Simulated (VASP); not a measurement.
InTe:

```
CELL_PARAMETERS angstrom
0.00000 3.08000 3.08000
3.08000 0.00000 3.08000
3.08000 3.08000 0.00000
ATOMIC_POSITIONS crystal
Te 0.50000 0.50000 0.50000
In 0.00000 0.00000 0.00000
```

```yaml
Program: VASP 6.6.1
Task: relaxation of cell and atoms
Functional: BLYP
Potentials_or_basis: VASP PAW PBE potentials, release 64 (Te, In_d)
Cutoff: 600 eV
k_mesh: 8 × 8 × 8
Occupations: fermi-dirac, width 0.05 eV
Spin: no spin polarisation
```

At the start: pressure 7.2 GPa; volume 29.22 Å³/atom.

Q: Where does the relaxation end?

A: Over 5 steps the energy falls by 97.6 meV/atom and the volume is 34.38 Å³/atom (+17.7 %); space group Fm-3m (No. 225, to 0.05 Å).

Step by step:
| step | energy change (eV) | largest force (eV/Å) | pressure (GPa) | volume (Å³) |
| --- | --- | --- | --- | --- |
| 1 | 0.0000 | 0.0000 | 7.15 | 58.44 |
| 2 | -0.1926 | 0.0000 | -0.56 | 70.18 |
| 3 | -0.1952 | 0.0000 | 0.03 | 68.66 |
| 4 | -0.1951 | 0.0000 | -0.06 | 68.87 |
| 5 | -0.1952 | 0.0000 | -0.01 | 68.75 |

Final structure:
```
CELL_PARAMETERS angstrom
0.00000 3.25154 3.25154
3.25154 0.00000 3.25154
3.25154 3.25154 0.00000
ATOMIC_POSITIONS crystal
Te 0.50000 0.50000 0.50000
In 0.00000 0.00000 0.00000
```

Caveat: the volume moved by over 15 % at a fixed basis, so the end points are rough; the PAW data sets were made with another functional, which shifts forces and pressure a little; the volume moved by +18 % from the deposited cell, more than functionals usually miss.

The BLYP cell relaxation behind this (2 atoms in its input) took 3.1 min on one MPI rank of Intel Xeon Platinum 8259CL (Skylake/Cascade Lake). Launch command: `mpirun -np 1 vasp_std > vasp.out`. The host was shared with other jobs.
